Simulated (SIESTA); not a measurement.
**TaF3 under changes of volume**

One of the cells (14.843 Å³/atom); the others are scaled copies at fixed shape and fractional positions:

```
Ta F
1.0
     3.90120    0.00000    0.00000
     0.00000    3.90120    0.00000
     0.00000    0.00000    3.90120
Ta F
1 3
Direct
  0.00000 0.00000 0.00000
  0.00000 0.00000 0.50000
  0.00000 0.50000 0.00000
  0.50000 0.00000 0.00000
```

| Item | Value |
| --- | --- |
| Program | SIESTA 5.4.2 |
| Functional | LDA |
| Potentials or basis | PseudoDojo 0.4 standard (LDA files) |
| Basis | DZP (energy shift 0.003 Ry; two zetas on semicore shells) |
| Grid cutoff | 800 Ry |
| Energy shift | 0.003 Ry |
| k mesh | 7 × 7 × 7 |
| Occupations | fermi-dirac, width 0.05 eV |
| Spin | no spin polarisation |

| volume (Å³/atom) | energy over the lowest point (meV/atom) | pressure (GPa) |
| --- | --- | --- |
| 13.953 | 207.37 | 32.2 |
| 14.250 | 152.69 | 26.9 |
| 14.547 | ? | ? |
| 14.843 | 70.07 | 18.1 |
| 15.140 | 40.25 | 14.3 |
| 15.437 | 17.04 | 10.9 |
| 15.734 | 0.00 | 7.6 |

Q: What does the run at 14.547 Å³/atom give?

A: Energy over the lowest point 107.29 meV/atom; pressure 22.3 GPa.

Worked out: A Birch-Murnaghan fit of order 3 (a polynomial in V^(-2/3)) to the other rows has no minimum within the range. It gives 107.20 meV/atom at 14.547 Å³/atom, against the run's 107.29, and -dE/dV = 22.2 GPa, against 22.3.

Energies are extrapolated to zero smearing.

Caveats: short orbitals over semicore shells can move pressures by several GPa; the basis of atomic orbitals isn't converged, which shifts pressures, moduli and gaps.

Timing: 7 timed runs behind this (LDA single point; inputs of 4 atoms) needed 38 to 44 s of wall time each (median 41 s), on one thread of Arm Neoverse V1. Launch command of the longest: `siesta TaF3.fdf > TaF3.out 2>&1`. The hosts were shared, so the times are rough.
